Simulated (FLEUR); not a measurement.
# BaFeO3 (Pm-3m) in FLEUR: band structure with PBEsol

Aim: the band structure of BaFeO3 with PBEsol.

Everything below comes from runs of FLEUR MaX-R8.1 (later development tree). Logs are shortened: lines on timing, memory, paths and dates and some standing lists are left out, and cuts for length are marked.

## (1) Starting point

It takes space group Pm-3m (No. 221, cubic). The conventional cell has a = 4.020 Å, b = 4.020 Å, c = 4.020 Å, α = 90.00°, β = 90.00°, γ = 90.00°. Ba (site symmetry m-3m) has 12 O at 2.84 Å as nearest neighbours. Fe (site symmetry m-3m) has 6 O at 2.01 Å as nearest neighbours. O (site symmetry 4/mmm) has 2 Fe at 2.01 Å as nearest neighbours.

## (2) Band structure, PBEsol, collinear spin, ferromagnetic start

Input file inp.xml:

```xml
<?xml version="1.0" encoding="UTF-8" standalone="no"?>
<fleurInput fleurInputVersion="0.39">
   <comment>
      BaFeO3                                                                                              
   </comment>
   <calculationSetup>
      <cutoffs Kmax="4.92" Gmax="15.3" GmaxXC="15.3" numbands="0"/>
      <scfLoop itmax="60" minDistance="0.00001" maxIterBroyd="15" imix="Anderson" alpha="0.05" precondParam="0.0" spinf="2.0" sdNocoIR="T"/>
      <coreElectrons ctail="T" frcor="F" kcrel="0" coretail_lmax="0"/>
      <xcFunctional name="PBEs" relativisticCorrections="F"/>
      <magnetism jspins="2"/>
      <soc l_soc="F" theta="0.0" phi="0.0" spav="F"/>
      <expertModes spex="0" secvar="F"/>
      <geometryOptimization l_f="F" forcealpha="1.0" forcemix="BFGS" epsdisp="0.00001" epsforce="0.00001"/>
      <ldaU l_linMix="F" mixParam="0.05" spinf="1.0"/>
   </calculationSetup>
   <cell>
      <bzIntegration valenceElectrons="54.0" mode="hist" fermiSmearingEnergy="0.00183747">
         <kPointListSelection listName="default-1"/>
         <!-- k-points included here -->
         <xi:include xmlns:xi="http://www.w3.org/2001/XInclude" href="kpts.xml"> </xi:include>
      </bzIntegration>
      <!-- symmetry operations included here -->
      <xi:include xmlns:xi="http://www.w3.org/2001/XInclude" href="sym.xml"> </xi:include>
      <bulkLattice scale="1.0">
[... 52 lines left out ...]
      </species>
   </atomSpecies>
   <atomGroups>
      <atomGroup species="Barium (Ba)">
         <relPos label="                   1">.0000000000 .0000000000 .0000000000</relPos>
         <force calculate="T" relaxXYZ="TTT"/>
      </atomGroup>
      <atomGroup species="Iron (Fe) 3.001">
         <relPos label="                   2">1.000/2.000 1.000/2.000 1.000/2.000</relPos>
         <force calculate="T" relaxXYZ="TTT"/>
      </atomGroup>
      <atomGroup species="Oxygen (O)">
         <relPos label="                   3">1.000/2.000 .0000000000 1.000/2.000</relPos>
         <relPos label="                   4">.0000000000 1.000/2.000 1.000/2.000</relPos>
         <relPos label="                   5">1.000/2.000 1.000/2.000 .0000000000</relPos>
         <force calculate="T" relaxXYZ="TTT"/>
      </atomGroup>
   </atomGroups>
   <output dos="F" band="F" slice="F">
      <checks vchk="F" cdinf="F"/>
      <bandDOS minEnergy="-.5*Htr" maxEnergy="0.5*Htr" sigma="0.015" storeEVData="T"/>
      <vacuumDOS vacdos="F" integ="F" star="F" nstars="0" locx1="0.0" locy1="0.0" locx2="0.0" locy2="0.0" nstm="0" tworkf="0.0"/>
      <unfoldingBand unfoldBand="F" supercellX="1" supercellY="1" supercellZ="1"/>
      <plotting iplot="0" polar="F">
         <plot TwoD="T" vec1="  1.0  0.0  0.0" vec2="  0.0  1.0  0.0" vec3="  0.0  0.0  1.0" zero="  0.0  0.0  0.0" file="plot"/>
      </plotting>
      <chargeDensitySlicing numkpt="0" minEigenval="0.0" maxEigenval="0.0" nnne="0" pallst="F"/>
      <specialOutput eonly="F"/>
      <moessbauerParams electricFieldGradient="T" isomerShift="T" coreHyperfine="T" valenceHyperfine="T"/>
      <magneticCircularDichroism mcd="F" energyLo="-10.0" energyUp="0.0"/>
   </output>
  <!-- We include the file relax.xml here to enable relaxations (see documentation) -->
  <xi:include xmlns:xi="http://www.w3.org/2001/XInclude" href="relax.xml"> <xi:fallback/> </xi:include>
</fleurInput>
```

Input file crystal.txt:

```
BaFeO3
&input cartesian=F /
4.0200000000  0.0000000000  0.0000000000
0.0000000000  4.0200000000  0.0000000000
0.0000000000  0.0000000000  4.0200000000
1.8897261246
1.0 1.0 1.0

5
56 0.0000000000  0.0000000000  0.0000000000
26 0.5000000000  0.5000000000  0.5000000000 : 3.001
8 0.5000000000  0.0000000000  0.5000000000
8 0.0000000000  0.5000000000  0.5000000000
8 0.5000000000  0.5000000000  0.0000000000

&kpt div1=7 div2=7 div3=7 gamma=T /
```

Input file inp.xml (bands):

```
<?xml version="1.0" encoding="UTF-8" standalone="no"?>
<fleurInput fleurInputVersion="0.39">
   <comment>
      BaFeO3                                                                                              
   </comment>
   <calculationSetup>
      <cutoffs Kmax="4.92" Gmax="15.3" GmaxXC="15.3" numbands="0"/>
      <scfLoop itmax="60" minDistance="0.00001" maxIterBroyd="15" imix="Anderson" alpha="0.05" precondParam="0.0" spinf="2.0" sdNocoIR="T"/>
      <coreElectrons ctail="T" frcor="F" kcrel="0" coretail_lmax="0"/>
      <xcFunctional name="PBEs" relativisticCorrections="F"/>
      <magnetism jspins="2"/>
      <soc l_soc="F" theta="0.0" phi="0.0" spav="F"/>
      <expertModes spex="0" secvar="F"/>
      <geometryOptimization l_f="F" forcealpha="1.0" forcemix="BFGS" epsdisp="0.00001" epsforce="0.00001"/>
      <ldaU l_linMix="F" mixParam="0.05" spinf="1.0"/>
   </calculationSetup>
   <cell>
      <bzIntegration valenceElectrons="54.0" mode="hist" fermiSmearingEnergy="0.00183747">
         <kPointListSelection listName="path-1"/>
         <!-- k-points included here -->
         <xi:include xmlns:xi="http://www.w3.org/2001/XInclude" href="kpts.xml"> </xi:include>
      </bzIntegration>
      <!-- symmetry operations included here -->
      <xi:include xmlns:xi="http://www.w3.org/2001/XInclude" href="sym.xml"> </xi:include>
      <bulkLattice scale="1.0">
         <bravaisMatrix>
[... 53 lines left out ...]
   <atomGroups>
      <atomGroup species="Barium (Ba)">
         <relPos label="                   1">.0000000000 .0000000000 .0000000000</relPos>
         <force calculate="T" relaxXYZ="TTT"/>
      </atomGroup>
      <atomGroup species="Iron (Fe) 3.001">
         <relPos label="                   2">1.000/2.000 1.000/2.000 1.000/2.000</relPos>
         <force calculate="T" relaxXYZ="TTT"/>
      </atomGroup>
      <atomGroup species="Oxygen (O)">
         <relPos label="                   3">1.000/2.000 .0000000000 1.000/2.000</relPos>
         <relPos label="                   4">.0000000000 1.000/2.000 1.000/2.000</relPos>
         <relPos label="                   5">1.000/2.000 1.000/2.000 .0000000000</relPos>
         <force calculate="T" relaxXYZ="TTT"/>
      </atomGroup>
   </atomGroups>
   <output dos="F" band="T" slice="F">
      <checks vchk="F" cdinf="F"/>
      <bandDOS minEnergy="-.5*Htr" maxEnergy="0.5*Htr" sigma="0.015" storeEVData="T"/>
      <vacuumDOS vacdos="F" integ="F" star="F" nstars="0" locx1="0.0" locy1="0.0" locx2="0.0" locy2="0.0" nstm="0" tworkf="0.0"/>
      <unfoldingBand unfoldBand="F" supercellX="1" supercellY="1" supercellZ="1"/>
      <plotting iplot="0" polar="F">
         <plot TwoD="T" vec1="  1.0  0.0  0.0" vec2="  0.0  1.0  0.0" vec3="  0.0  0.0  1.0" zero="  0.0  0.0  0.0" file="plot"/>
      </plotting>
      <chargeDensitySlicing numkpt="0" minEigenval="0.0" maxEigenval="0.0" nnne="0" pallst="F"/>
      <specialOutput eonly="F"/>
      <moessbauerParams electricFieldGradient="T" isomerShift="T" coreHyperfine="T" valenceHyperfine="T"/>
      <magneticCircularDichroism mcd="F" energyLo="-10.0" energyUp="0.0"/>
   </output>
  <!-- We include the file relax.xml here to enable relaxations (see documentation) -->
  <xi:include xmlns:xi="http://www.w3.org/2001/XInclude" href="relax.xml"> <xi:fallback/> </xi:include>
</fleurInput>
```

Potentials or basis: all-electron, FLAPW.

Command:

```
inpgen -f crystal.txt -profile fastHighL
# inp.xml edited to the form shown
fleur_MPI
fleur_MPI   # second run, on inp.xml (bands)
```

Standard output:

```text
Welcome to FLEUR        (www.flapw.de)
      MaX-Release 8.1          (www.max-centre.eu)

 ========== k-point set info ==========
 Selected k-point list: default-1
 k-point list type: mesh
 7 x 7 x 7
 Number of k points: 20

 ------------Calculation Setup---------------------------
 Number of MPI-tasks      :            1
 Number of PE/node        :            1
 Number of OMP-threads    :            1
 Most efficient MPI parallelization for:
           1           2           4           5          10          20
 Additional eigenvalue parallelization possible
 Number of basis functions:         1106
 Approximate size of matrices (H+S) per k-point:         0.018 GB
 --------------------------------------------------------
 Iteration:     1   Distance:      31.43753130 me/bohr^3
 Iteration:     2   Distance:      23.79882712 me/bohr^3
 Iteration:     3   Distance:      22.82694065 me/bohr^3
 Iteration:     4   Distance:      11.27120373 me/bohr^3
 Iteration:     5   Distance:       7.17939135 me/bohr^3
 Iteration:     6   Distance:       9.53480364 me/bohr^3
 Iteration:     7   Distance:       1.74835465 me/bohr^3
 Iteration:     8   Distance:       1.79729385 me/bohr^3
 Iteration:     9   Distance:       2.16613158 me/bohr^3
 Iteration:    10   Distance:       1.11796961 me/bohr^3
[... 5 lines left out ...]
 Iteration:    16   Distance:       0.00822763 me/bohr^3
 Iteration:    17   Distance:       0.00321920 me/bohr^3
 Iteration:    18   Distance:       0.00133855 me/bohr^3
 Iteration:    19   Distance:       0.00087617 me/bohr^3
 Iteration:    20   Distance:       0.00145153 me/bohr^3
 Iteration:    21   Distance:       0.00029425 me/bohr^3
 Iteration:    22   Distance:       0.00006423 me/bohr^3
 Iteration:    23   Distance:       0.00002124 me/bohr^3
 Iteration:    24   Distance:       0.00002097 me/bohr^3
 Iteration:    25   Distance:       0.00000622 me/bohr^3

 ********************************************************************
 Run finished successfully
 Stop message:
   all done
 ********************************************************************
```

It took 17 min on 1 thread of AMD EPYC, shared host; peak memory 0.13 GiB.

What came out:

- Free energy: -262127.2650 eV
- Band gap along the path: none (metal or under the smearing width)
- Net moment: 3.86 μB per cell
- Site moments: Ba +0.02; Fe +3.13; O +0.17 μB
- Valence electrons inside the program's atomic spheres: Ba 17.46; Fe 13.76; O 4.82 (radii Ba 2.66, Fe 1.99, O 1.52 bohr)

Levels at the corners of the path, in eV from the Fermi level:
Spin up:
| point | band 27 | band 28 | band 29 | band 30 | band 31 | band 32 |
| --- | --- | --- | --- | --- | --- | --- |
| Γ | -1.68 | -0.77 | -0.77 | -0.77 | 4.78 | 4.78 |
| X | -1.46 | -0.81 | -0.81 | -0.06 | 6.68 | 7.24 |
| M | -1.22 | -1.22 | -0.69 | 2.03 | 7.47 | 7.80 |
| Γ | -1.68 | -0.77 | -0.77 | -0.77 | 4.78 | 4.78 |
| R | -0.65 | -0.65 | 2.03 | 2.03 | 6.26 | 6.26 |
| X | -1.46 | -0.81 | -0.81 | -0.06 | 6.68 | 7.24 |
| M | -1.22 | -1.22 | -0.69 | 2.03 | 7.47 | 7.80 |
| R | -0.65 | -0.65 | 2.03 | 2.03 | 6.26 | 6.26 |
Spin down:
| point | band 21 | band 22 | band 23 | band 24 | band 25 | band 26 | band 27 | band 28 | band 29 | band 30 |
| --- | --- | --- | --- | --- | --- | --- | --- | --- | --- | --- |
| Γ | -1.28 | -1.28 | -0.44 | -0.44 | -0.44 | -0.27 | -0.27 | -0.27 | 0.58 | 0.58 |
| X | -2.19 | -2.18 | -2.03 | -1.15 | -1.15 | -0.23 | 0.58 | 1.14 | 1.14 | 2.19 |
| M | -2.90 | -2.90 | -1.08 | -1.08 | -0.26 | 1.06 | 1.06 | 1.20 | 1.22 | 3.91 |
| Γ | -1.28 | -1.28 | -0.44 | -0.44 | -0.44 | -0.27 | -0.27 | -0.27 | 0.58 | 0.58 |
| R | -2.68 | -2.68 | -0.21 | -0.21 | -0.21 | 1.51 | 1.51 | 1.51 | 3.91 | 3.91 |
| X | -2.19 | -2.18 | -2.03 | -1.15 | -1.15 | -0.23 | 0.58 | 1.14 | 1.14 | 2.19 |
| M | -2.90 | -2.90 | -1.08 | -1.08 | -0.26 | 1.06 | 1.06 | 1.20 | 1.22 | 3.91 |
| R | -2.68 | -2.68 | -0.21 | -0.21 | -0.21 | 1.51 | 1.51 | 1.51 | 3.91 | 3.91 |

Core levels (eV from the Fermi level):
```csv
atom,levels
1 Ba,"1s1/2 -37203.6, 2s1/2 -5870.9, 2p1/2 -5530.3, 2p3/2 -5148.8, 3s1/2 -1231.9, 3p1/2 -1088.9, 3p3/2 -1015.2, 4s1/2 -234.2, 3d3/2 -764.2, 3d5/2 -748.4, 4p1/2 -182.2, 4p3/2 -166.8"
2 Fe,"1s1/2 -6984.7, 2s1/2 -814.0, 2p1/2 -701.3, 2p3/2 -688.9"
3 O,1s1/2 -503.2
4 O,1s1/2 -503.2
5 O,1s1/2 -503.2
```

Caveat: spin-orbit coupling is left out, which moves the levels of the heavy elements; a cell with one magnetic atom can't hold antiferromagnetic order, which such compounds often take; semilocal functionals often make such compounds metallic where correlation or magnetic order opens a gap, which also shifts bond lengths.
